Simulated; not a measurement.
Relaxing Ba₂InOsO₆

These are results of DFT PBE, scalar-relativistic, plane waves, PAW, not measurements.

The start is a database structure of Ba₂InOsO₆, space group Fm-3m (No. 225).

Input of the last, converged step (default PAW datasets):

```yaml
crystal:
  lattice:
    - [0.0, 4.170101, 4.170101]
    - [4.170101, 0.0, 4.170101]
    - [4.170101, 4.170101, 0.0]
  atoms:
    - { symbol: Ba, position: [0.25, 0.25, 0.25] }
    - { symbol: Ba, position: [0.75, 0.75, 0.75] }
    - { symbol: In, position: [0.5, 0.5, 0.5] }
    - { symbol: Os, position: [0.0, 0.0, 0.0], spin: 1.47 }
    - { symbol: O, position: [0.760781, 0.239219, 0.239219], spin: 0.14 }
    - { symbol: O, position: [0.239219, 0.760781, 0.760781], spin: 0.14 }
    - { symbol: O, position: [0.239219, 0.760781, 0.239219], spin: 0.14 }
    - { symbol: O, position: [0.760781, 0.239219, 0.760781], spin: 0.14 }
    - { symbol: O, position: [0.239219, 0.239219, 0.760781], spin: 0.14 }
    - { symbol: O, position: [0.760781, 0.760781, 0.239219], spin: 0.14 }
basis:
  ecutwfc: 420
kpoints:
  mp_grid: { grid: [8, 8, 8] }
hamiltonian:
  xc: pbe
scf:
  occupations: { method: gaussian, width: 0.02 }
output:
  forces: true
  stress: true
  eigenvalues: true
  populations: true
magnetization:
  spin_polarized: true
relax:
  adjacent_minimum: "off"
  f_tol: 0.01
  max_steps: 80
  cell: { stress_tol: 0.05 }
```

Launched as:

```bash
dft run input.yaml --threads 1 --pin off --max-ram 2560MiB --backend cpu --events-out ev --progress --plain --runs-dir out
```

It took 5.6 min on 1 thread of Arm Neoverse V1, on a shared host, peak memory 0.7 GiB.

End of the output:

```
--- Stress (GPa, compression-positive) ---
       -0.003073       0.000000       0.000000
        0.000000      -0.003073       0.000000
        0.000000       0.000000      -0.003073
  P = ⅓ Tr σ = -0.0031 GPa (-0.031 kbar)
  k-point 0 ↑: bands = ["-76.5440", "-36.0536", "-36.0536", "-36.0536", "-14.9486", "-14.7877", "-7.3106", "-6.7253", "-6.7253", "-6.2402", "-6.2402", "-6.2402", "-2.6562", "-2.6562", "-2.6562", "-2.3907", "-2.3907", "-0.5405", "-0.5405", "-0.5405", "-0.1245", "-0.1245", "-0.1245", "3.3434", "5.9837", "5.9837", "6.3729", "6.3729", "6.3729", "6.8037", "6.8037", "6.8037", "8.8368", "8.8368", "8.8368", "9.4127", "9.4127", "9.4127", "9.8369", "9.8369", "9.8369", "11.2516", "11.2516", "11.2516", "13.7520", "14.9574", "14.9574", "15.8955", "15.8955", "15.8955", "16.1981", "16.1981", "17.8629", "17.8629"]
  k-point 1 ↑: bands = ["-76.5440", "-36.0536", "-36.0536", "-36.0536", "-14.9408", "-14.7925", "-7.3005", "-6.7133", "-6.7133", "-6.3040", "-6.2654", "-6.2654", "-2.6526", "-2.6526", "-2.6464", "-2.3722", "-2.3722", "-0.5105", "-0.5105", "-0.4669", "-0.1207", "-0.1207", "-0.0721", "3.4663", "5.6965", "5.6965", "6.2708", "6.3399", "6.3399", "6.6385", "7.1264", "7.1264", "8.7618", "8.7618", "8.8689", "9.1578", "9.4163", "9.4163", "9.7473", "9.7473", "9.7970", "11.2296", "11.2753", "11.2753", "14.0322", "15.1341", "15.1341", "15.7212", "15.7212", "16.0489", "16.4399", "16.4399", "17.8951", "17.9307"]
  k-point 2 ↑: bands = ["-76.5440", "-36.0537", "-36.0536", "-36.0536", "-14.9196", "-14.8066", "-7.2666", "-6.6775", "-6.6775", "-6.4639", "-6.3323", "-6.3323", "-2.6446", "-2.6446", "-2.6262", "-2.3278", "-2.3278", "-0.4306", "-0.4306", "-0.2698", "-0.1163", "-0.1163", "0.0462", "3.8121", "5.2809", "5.2809", "5.9488", "6.2579", "6.2579", "6.2885", "7.6346", "7.6346", "8.6016", "8.6082", "8.6082", "8.9607", "9.4244", "9.4244", "9.5365", "9.5365", "9.6867", "11.1676", "11.3139", "11.3139", "14.6765", "15.3562", "15.3562", "15.6903", "15.6903", "16.4390", "16.8901", "16.8901", "17.9610", "18.1019"]
  k-point 28 ↓: bands = ["-75.4886", "-34.7230", "-34.7230", "-34.7230", "-14.8427", "-14.8427", "-7.1035", "-6.7695", "-6.3994", "-6.3450", "-6.0704", "-6.0704", "-2.6148", "-2.6078", "-2.6078", "-2.4580", "-2.2927", "-0.0590", "-0.0590", "-0.0206", "-0.0130", "0.0735", "0.1256", "3.8902", "5.1746", "6.3407", "6.3407", "6.6232", "6.8524", "7.1381", "7.1381", "7.7631", "8.5915", "8.5915", "8.8158", "8.8158", "8.9239", "9.0893", "9.1907", "9.7176", "9.7176", "12.5093", "12.5093", "12.9710", "13.5463", "15.9298", "17.2476", "17.2476", "17.8254", "18.0260", "18.0260", "18.0649", "18.2528", "18.5704"]
--- Relaxed structure (5 steps of the walk, 5 accepted, 2 SCFs on fresh bases) ---
  F+E_penalty+E_count = -32290.49632719 eV   max|allowed force component| = 2.228e-5 eV/Å   (the final SCF, on the basis selected at the relaxed cell)
  cell:  # Å, volume = 143.2703 Å³
    - [0.000000, 4.153129, 4.153129]
    - [4.153129, 0.000000, 4.153129]
    - [4.153129, 4.153129, 0.000000]
  atoms:
    - { symbol: Ba, position: [0.250000, 0.250000, 0.250000] }
    - { symbol: Ba, position: [0.75, 0.75, 0.75] }
    - { symbol: In, position: [0.500000, 0.500000, 0.500000] }
    - { symbol: Os, position: [0.000000, 0.000000, 0.000000] }
    - { symbol: O, position: [0.761116, 0.238884, 0.238884] }
    - { symbol: O, position: [0.238884, 0.761116, 0.761116] }
    - { symbol: O, position: [0.238884, 0.761116, 0.238884] }
    - { symbol: O, position: [0.761116, 0.238884, 0.761116] }
    - { symbol: O, position: [0.238884, 0.238884, 0.761116] }
    - { symbol: O, position: [0.761116, 0.761116, 0.238884] }
--- Löwdin populations: 10 sites ---
  site symbol q [e]    m [muB]
     0     Ba      8.1602     0.0126
     1     Ba      8.1602     0.0126
     2     In     12.1064     0.0070
     3     Os     14.3136     1.9146
     4      O      6.9095     0.1640
     5      O      6.9095     0.1640
     6      O      6.9095     0.1640
     7      O      6.9095     0.1640
     8      O      6.9095     0.1640
     9      O      6.9095     0.1640
  spilling = 0.009439 (of n_electrons = 85.000000)
```

Total energies depend on the potentials used, so only differences within one code and one set of settings carry meaning.

The result has space group Fm-3m (No. 225). Ba has 12 O at 2.94 Å; In has 6 O at 2.17 Å; around Os lie 6 O at 1.98 Å; O is coordinated by 1 Os at 1.98 Å and 1 In at 2.17 Å.

Against the elements it lies at -1.922 eV/atom. Formation energies are uncorrected and refer to the elements' standard structures at the same level (O₂ as a molecule).

Spin–orbit coupling is left out.

Symmetry constrained the relaxation, so the result can be a saddle point.